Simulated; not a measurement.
## Spin-resolved density of states of Fe (Fmmm)

The geometry is a structure from the Materials Project, held fixed and not relaxed.

Settings: LDA, 13×13×9 k mesh, Fermi–Dirac smearing of 0.08 eV. LAPW is all-electron LAPW. Site moments are integrated in spheres about the atoms.

The run was typed so:

```yaml
crystal:
  lattice:
    - [1.7000753688, -1.7262356591, 0.0]
    - [1.7000753688, 1.7262356591, 0.0]
    - [0.0, 0.0, 3.7097032485]
  atoms:
    - { symbol: Fe, position: [0.5, 0.5, 0.5], spin: -1.4 }
    - { symbol: Fe, position: [0.0, 0.0, 0.0], spin: 1.4 }
magnetization:
  spin_polarized: true
kpoints:
  mp_grid: { grid: [13, 13, 9] }
scf:
  occupations: { method: fermi_dirac, width: 0.08 }
  lower_state_search: "off"
hamiltonian:
  xc: lda
  pseudopotentials: { kind: all_electron, lapw: { basis_error: 0.0005 } }
output:
  forces: true
  stress: true
  eigenvalues: false
  populations: true
  dos: { projected: true, de: 0.1, e_range: [-8, 5] }
```

Command: `dft run input.yaml --threads 1 --pin off --max-ram 3072MiB --backend cpu --events-out ev --progress --plain --runs-dir out`

Density of states, smoothed by a Gaussian of 0.15 eV:

```
E − E_F (eV)  majority (states/eV/cell)  minority (states/eV/cell)
       -7.00                       0.10                       0.10
       -6.60                       0.13                       0.13
       -6.20                       0.15                       0.15
       -5.80                       0.18                       0.18
       -5.40                       0.25                       0.25
       -5.00                       0.50                       0.50
       -4.60                       0.95                       0.95
       -4.20                       1.10                       1.10
       -3.80                       1.58                       1.58
       -3.40                       1.48                       1.48
       -3.00                       1.41                       1.41
       -2.60                       1.56                       1.56
       -2.20                       1.66                       1.66
       -1.80                       1.99                       1.99
       -1.40                       2.19                       2.19
       -1.00                       2.03                       2.03
       -0.60                       1.36                       1.36
       -0.20                       1.12                       1.12
        0.20                       1.68                       1.68
        0.60                       2.35                       2.35
        1.00                       2.00                       2.00
        1.40                       0.67                       0.67
        1.80                       0.43                       0.43
        2.20                       0.33                       0.33
        2.60                       0.29                       0.29
        3.00                       0.26                       0.26
        3.40                       0.26                       0.26
        3.80                       0.26                       0.26
        4.20                       0.26                       0.26
```

What spin moment does the cell carry?

0.00 μB. Site moments (μB): Fe1 -1.43, Fe2 1.43.

Löwdin populations of d and f shells (filled inner shells left out):

| shell | up | down |
| --- | --- | --- |
| Fe1 3d | 2.73 | 4.15 |
| Fe2 3d | 4.15 | 2.73 |

The runs typed with the search for lower states off end where their start leads. None of this fixes the real material's magnetic order: only patterns that fit the cell were computed, at zero temperature, with a functional that can overstate moments.

Run time: the run behind this (2 atoms in its input) took 73 s (wall time) on one thread of Arm Neoverse V1, with a peak memory of 0.89 GiB. The host was shared, and the program was a development build.
